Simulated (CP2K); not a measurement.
Crystal: InCo3N.

```
In Co N
1.0
     3.82710    0.00000    0.00000
     0.00000    3.82710    0.00000
     0.00000    0.00000    3.82710
In Co N
1 3 1
Direct
  0.00000 0.00000 0.00000
  0.00000 0.50000 0.50000
  0.50000 0.00000 0.50000
  0.50000 0.50000 0.00000
  0.50000 0.50000 0.50000
```

The cell comes from a database or a generator and needn't be the stable form of this composition.

Base run:

| Property | Result |
| --- | --- |
| Program | CP2K 2026.2 |
| Functional | PBEsol |
| Potentials or basis | POTENTIAL_UZH In GTH-PBE-q13, Co GTH-PBE-q17, N GTH-PBE-q5; DZVP-MOLOPT-PBE-GTH basis |
| Density cutoff | 17007 eV |
| k mesh | 7 × 7 × 7 |
| Occupations | fermi-dirac, width 0.05 eV |
| Spin | collinear spin, ferromagnetic start |
| Starting moments | [0.0, 2.0, 2.0, 2.0, 0.0] μB |

Its results: pressure -3.3 GPa; site moments In -0.16; Co +0.99; N +0.11 μB.

Task: The run is repeated on the same cell with these changes: functional from PBEsol to WC. What comes out?

Result: Pressure -1.8 GPa; site moments In -0.16; Co +1.00; N +0.11 μB.

Caveats: the potentials were made for another functional, which shifts forces and pressure; the basis of atomic orbitals isn't converged, which shifts pressures, moduli and gaps.

Wall-clock times with 5 atoms in the input: WC single point, 6.7 min; PBEsol band structure, 7.5 min. They ran on one thread of Arm Neoverse V1. Launch command of the longer: `OMP_NUM_THREADS=1 cp2k.psmp -i inco3n_bands.inp -o inco3n_bands.out`. This isn't a like-for-like benchmark. The hosts were shared, so the times are rough.
